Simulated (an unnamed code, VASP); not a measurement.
## CsI in VASP and in the unnamed code

```
CELL_PARAMETERS angstrom
4.56670 0.00000 0.00000
0.00000 4.56670 0.00000
0.00000 0.00000 4.56670
ATOMIC_POSITIONS crystal
Cs 0.00000 0.00000 0.00000
I 0.50000 0.50000 0.50000
```

Alike in both runs: task relaxation of cell and atoms; functional PBEsol; k mesh 6 × 6 × 6; occupations fermi-dirac, width 0.05 eV; no spin polarisation.

|  | VASP | unnamed code |
| --- | --- | --- |
| version | VASP 6.6.1 | unnamed code |
| potentials or method | VASP PAW PBE potentials, release 64 (Cs_sv, I), cutoff 600 eV | all-electron LAPW, scalar-relativistic |

The unnamed code gave:

```
relaxed volume (Å³/atom)                                     : 45.68
relaxed cell length with the largest relative difference (Å) : 4.504
energy change over the relaxation (meV/atom)                 : -3
```

Question: Which values does VASP return?

Answer: Relaxed volume (Å³/atom): 45.97; relaxed cell length with the largest relative difference (Å): 4.513; energy change over the relaxation (meV/atom): -2.

The unnamed code ran all-electron here, so the differences hold the error of VASP's frozen core and of both bases.

Caveats: the PAW data sets were made with another functional, which shifts forces and pressure a little (VASP). A k mesh can miss the band edges.

How long it took:

|  | VASP | unnamed code |
| --- | --- | --- |
| wall time | not given | 27 s |
| run on | 1 core | 1 thread |
| processor | Intel Xeon Platinum 8259CL (Skylake/Cascade Lake) | Intel Xeon at 2.5 GHz (Skylake/Cascade Lake) |
| launch command | `mpirun -np 1 vasp_std > vasp.out` | `dft run input.yaml --threads 1 --pin off --max-ram 3072MiB --backend cpu --events-out ev --progress --plain --runs-dir out` |

Each time is that of a single run on a shared host, so it is rough. The unnamed code's time covers its whole relaxation, of 4 steps. The unnamed code was a development build.
